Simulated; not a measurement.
The system is SrCl2.

```xyz
3
Lattice="0.0000 3.4884 3.4884 3.4884 0.0000 3.4884 3.4884 3.4884 0.0000" Properties=species:S:1:pos:R:3 pbc="T T T"
Sr    0.0000    0.0000    0.0000
Cl    5.2325    5.2325    5.2325
Cl    1.7442    1.7442    1.7442
```

Base run:

```yaml
Program: an electronic-structure code
Functional: r2SCAN
Potentials_or_basis: all-electron LAPW, scalar-relativistic
Cutoff: 144 eV
Density_cutoff: 575 eV
Basis_error_allowed: 0.002 eV/atom
k_mesh: 7 × 7 × 7
Occupations: fermi-dirac, width 0.05 eV
Spin: no spin polarisation
```

Its results: band gap on the k mesh 6.00 eV, indirect (least direct gap 6.20 eV); pressure 0.3 GPa.

Q: After a change of settings the same cell gave: band gap on the k mesh 5.18 eV, indirect (least direct gap 5.48 eV); pressure -1.1 GPa. Which change was it?
A. functional from r2SCAN to PBE; basis error allowed from 0.002 eV/atom to 0.001 eV/atom
B. functional from r2SCAN to PBE
C. functional from r2SCAN to PBEsol
D. functional from r2SCAN to LDA

A: C.

r2SCAN gives the wider gap, since meta-GGAs in the generalised Kohn-Sham scheme recover part of the derivative discontinuity.

Not every run made on this cell is shown here.

Wall times with 3 atoms in the input: PBE single point, 3 s; PBEsol band structure, 4.7 s; LDA band structure, 4.8 s; PBE band structure, 5.7 s; r2SCAN band structure, 5.9 s. They ran on 2 threads of Arm Neoverse V2 or Intel Xeon Platinum 8488C (Sapphire Rapids). Each time covers all that its run computed. The hosts were shared, and the program was a development build.
